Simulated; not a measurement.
**Property card for Ti₆O**

Computed with an electronic-structure code, DFT PBE, scalar-relativistic, plane waves, PAW.

Cutoff 420 eV; k points 12×12×8 on the computed 7-atom cell (Γ-centred); Gaussian smearing, width 0.10 eV; no spin polarisation.

The structure is relaxed at this level of theory with its symmetry kept, and needn't be the ground state of this composition.

```
Ti O
1.0
     5.11433    0.00000    0.00000
    -2.55717    4.42914    0.00000
     0.00000    0.00000    4.74915
Ti O
6 1
Direct
  0.33120 0.00000 0.26018
  0.00000 0.33120 0.26018
  0.66880 0.66880 0.26018
  0.00000 0.66880 0.73982
  0.66880 0.00000 0.73982
  0.33120 0.33120 0.73982
  0.00000 0.00000 0.00000
```

Task: Formation energy from the elements' standard states (uncorrected)?

Result: -0.808 eV/atom.

Task: Kohn–Sham band gap?

Result: none (metal).

Task: Density of states at the Fermi level?

Result: 4.9 states/eV per cell.

Task: Orbital (Löwdin) character within 0.5 eV of the Fermi level?

Result: Ti 3d 91 %, unprojected 5 %.

Task: Bader charge by site (e)?

Result: Ti (6 in the cell) 0.25, O (1 in the cell) -1.47.

A magnetic start lost its moments in a first run, so spin was left out; other magnetic orders weren't tried.

It was relaxed from a cell as deposited in COD. Löwdin shares on free-atom orbitals overweight diffuse shells.

Wall-clock times with 7 atoms in the input, where recorded: PBE single point (2 runs), 8.2 to 74 s each; PBE cell relaxation, 49 s. They ran on one thread of AMD EPYC 9R45 (Zen 5). The times give a sense of scale, and aren't a controlled comparison. The hosts were shared with other jobs. The program was a development build.
